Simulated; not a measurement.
BiO:

```
Bi O
1.0
     1.99990    1.15464    3.12233
    -1.99990    1.15464    3.12233
     0.00000   -2.30928    3.12233
Bi O
1 1
Direct
  0.00727 0.00727 0.00727
  0.26773 0.26773 0.26773
```

The cell comes from a database or a generator and needn't be the stable form of this composition.

Base run:

| Quantity | Value |
| --- | --- |
| Program | unnamed code |
| Functional | PBE |
| Potentials or basis | all-electron LAPW, scalar-relativistic |
| Cutoff | 295 eV |
| Density cutoff | 1181 eV |
| Basis error allowed | 0.001 eV/atom |
| k mesh | 8 × 8 × 8 |
| Occupations | fermi-dirac, width 0.05 eV |
| Spin | no spin polarisation |

Its results: band gap on the k mesh none (metal or under the smearing width); pressure 0.4 GPa; largest force 0.014 eV/Å.

After a change of settings the same cell gave: band gap on the k mesh none (metal or under the smearing width); pressure -5.0 GPa; largest force 0.044 eV/Å. Which change was it?
A. occupations from fermi-dirac, width 0.05 eV to gaussian, width 0.05 eV
B. functional from PBE to PBEsol
C. functional from PBE to LDA
D. potentials or basis from all-electron LAPW, scalar-relativistic to all-electron PAW datasets made for the crystal

C.

LDA binds more tightly than PBE, so the same cell stands under less pressure.

Caveats: spin-orbit coupling is left out, which moves the levels of the heavy elements; an odd number of electrons without spin polarisation forces a metal; a magnetic or distorted state may lie lower.

Not every run made on this cell is shown here.

Cost: 7 timed runs behind this (inputs of 2 atoms) took 17 s to 3 min of wall time each (median 59 s), on one thread of various Arm Neoverse and Intel Xeon processors. Among them: PBE single point (3 runs), 56 s to 1.7 min each; PBEsol band structure, 2.8 min; LDA band structure, 3 min. This isn't a like-for-like benchmark. The hosts were shared with other jobs. The program was a development build.
